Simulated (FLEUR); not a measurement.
## Ni3Pt under changes of volume

One of the cells (11.904 Å³/atom); the others are scaled copies at fixed shape and fractional positions:

```xyz
4
Lattice="3.6246 0.0000 0.0000 0.0000 3.6246 0.0000 0.0000 0.0000 3.6246" Properties=species:S:1:pos:R:3 pbc="T T T"
Pt    0.0000    0.0000    0.0000
Ni    1.8123    1.8123    0.0000
Ni    0.0000    1.8123    1.8123
Ni    1.8123    0.0000    1.8123
```

The cell comes from a database or a generator and needn't be the stable form of this composition.

| Property | Result |
| --- | --- |
| Program | FLEUR MaX-R8.1 (later development tree) |
| Functional | r2SCAN |
| Potentials or basis | all-electron |
| Basis | FLAPW |
| Kmax | 5.16 1/bohr |
| k mesh | 7 × 7 × 7 |
| Occupations | fermi-dirac, width 0.05 eV |
| Spin | collinear spin, ferromagnetic start |
| Starting moments | [0.0, 1.0, 1.0, 1.0] μB |

```csv
volume (Å³/atom),energy over the lowest point (meV/atom),moment (μB per cell)
11.190,?,?
11.428,14.85,2.82
11.904,0.00,2.90
12.381,11.91,2.97
12.619,26.04,3.00
```

Task: What does the run at 11.190 Å³/atom give?

Result: Energy over the lowest point 34.35 meV/atom; moment 2.78 μB per cell.

Worked out: A Birch-Murnaghan fit of order 2 (a polynomial in V^(-2/3)) to the other rows has its minimum at 11.92 Å³/atom with B0 = V·E''(V) = 221 GPa. It gives 33.94 meV/atom at 11.190 Å³/atom, against the run's 34.35. A straight line through the other rows of the moment, of slope 0.152 μB per Å³/atom, extrapolates to 2.79 μB, against the run's 2.78.

Energies are extrapolated to zero smearing.

Caveats: the meta-GGA is that of a development version, with a GGA for the radial functions and cores and without core tails.

Timing: 5 timed runs behind this (r2SCAN equation of state; inputs of 4 atoms) took 6.3 to 8 min of wall time each (median 7.2 min), on one thread of AMD EPYC 7R43 (Zen 3). Launch command: `inpgen -f crystal.txt -profile fastHighL; fleur_MPI`. The hosts were shared with other jobs.
